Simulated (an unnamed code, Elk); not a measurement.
TiS₂: near-edge spectrum at the S L2,3 edge

```xyz
3
Lattice="3.4120 0.0000 0.0000 -1.7060 2.9549 0.0000 0.0000 0.0000 5.6950" Properties=species:S:1:pos:R:3 pbc="T T T"
Ti    0.0000    0.0000    0.0000
S     0.0000    1.9699    1.4238
S     1.7060    0.9850    4.2713
```

Atoms are numbered in the order listed.

The conventional cell has a = 3.412 Å, b = 3.412 Å, c = 5.695 Å, α = 90.00°, β = 90.00°, γ = 120.00°. Around Ti (atom 1) lie 6 S at 2.43 Å. S (atom 2) has 3 Ti at 2.43 Å as nearest neighbours.

The cell is COD entry 1537865, as deposited and not checked against the literature; nothing was relaxed. It is an old determination, and later ones may differ.

Computed with DFT, PBE, all-electron APW+lo, Dirac cores, scalar-relativistic bands with second-variational spin-orbit coupling (Elk 11.2.3 with local patches).

Numerical set-up: a Γ-centred 11×11×6 k mesh, Fermi–Dirac smearing of 0.272 eV, R·Kmax = 8 on the mean sphere radius, lmax = 10, no spin polarisation; Elk's stock basis has no local orbital for empty d or f shells, so empty levels can lie too high; the unnamed code's LAPW agrees with Elk's plain run of this crystal in finding no gap (where the two part, Elk's levels and gaps are left out); second-variational spin–orbit splittings of p shells run somewhat low.

The S 2p shell is put among the bands by a local orbital, and Im ε is summed over dipole transitions between independent particles: no core hole and no many-body shifts, Lorentzian width 0.27 eV, then smoothed by a Gaussian of σ = 0.45 eV. The mean is that of the xx, yy and zz components. Energies count from the threshold (the core level to the lowest empty state), 149 eV on the Kohn–Sham scale; measured edges lie higher. Transitions from the deeper spin–orbit partner start 1.3 eV higher, and overlap the range shown. Heights depend on the basis, and the smearing of the occupations adds weight just under the threshold. Peak positions grow less certain, by 1 to 2 eV, past some 12 eV over an onset, and fine ripples come from the finite k mesh.

Task: Where do the distinct peaks (prominence of 5 units or more within the range shown) of the orientation-averaged spectrum lie (height, with the largest as 100)?

Result: 3.6 eV (26), 10.0 eV (100), 16.4 eV (81).

Task: Tabulate the spectrum, scaled to 100 at the maximum of the mean.

Result: 
| E − threshold (eV) | mean | E ∥ x | E ∥ y | E ∥ z |
| --- | --- | --- | --- | --- |
| -1.4 | 3 | 3 | 3 | 3 |
| -0.9 | 3 | 3 | 3 | 3 |
| -0.4 | 4 | 4 | 4 | 4 |
| 0.0 | 6 | 6 | 6 | 7 |
| 0.5 | 9 | 8 | 8 | 11 |
| 1.0 | 12 | 11 | 11 | 13 |
| 1.5 | 13 | 13 | 13 | 14 |
| 1.9 | 14 | 14 | 14 | 15 |
| 2.4 | 16 | 15 | 15 | 16 |
| 2.9 | 20 | 20 | 20 | 21 |
| 3.3 | 25 | 25 | 25 | 26 |
| 3.8 | 25 | 25 | 25 | 26 |
| 4.3 | 22 | 22 | 22 | 23 |
| 4.8 | 19 | 19 | 19 | 19 |
| 5.2 | 16 | 16 | 16 | 16 |
| 5.7 | 15 | 16 | 16 | 15 |
| 6.2 | 20 | 20 | 20 | 21 |
| 6.7 | 32 | 31 | 31 | 33 |
| 7.1 | 48 | 47 | 47 | 51 |
| 7.6 | 65 | 63 | 63 | 69 |
| 8.1 | 79 | 78 | 78 | 82 |
| 8.6 | 90 | 90 | 90 | 89 |
| 9.0 | 95 | 96 | 96 | 92 |
| 9.5 | 98 | 100 | 100 | 94 |
| 10.0 | 100 | 102 | 102 | 96 |
| 10.5 | 99 | 100 | 100 | 97 |
| 10.9 | 98 | 97 | 97 | 98 |
| 11.4 | 97 | 95 | 95 | 99 |
| 11.9 | 95 | 93 | 93 | 98 |
| 12.4 | 93 | 92 | 92 | 95 |
| 12.8 | 88 | 87 | 87 | 90 |
| 13.3 | 81 | 80 | 80 | 83 |
| 13.8 | 77 | 76 | 76 | 79 |
| 14.3 | 74 | 74 | 74 | 75 |
| 14.7 | 76 | 76 | 76 | 77 |
| 15.2 | 78 | 78 | 78 | 78 |
| 15.7 | 78 | 79 | 79 | 76 |
| 16.2 | 80 | 82 | 82 | 77 |
| 16.6 | 81 | 82 | 82 | 77 |
| 17.1 | 78 | 80 | 80 | 74 |
| 17.6 | 76 | 77 | 77 | 73 |

Wall times with 3 atoms in the input: unnamed code, 45 s, on one thread of Arm Neoverse V1 or Arm Neoverse V2 (where recorded). Each time covers all that its run computed. Some hosts were shared, so the times are rough. The unnamed code was a development build.
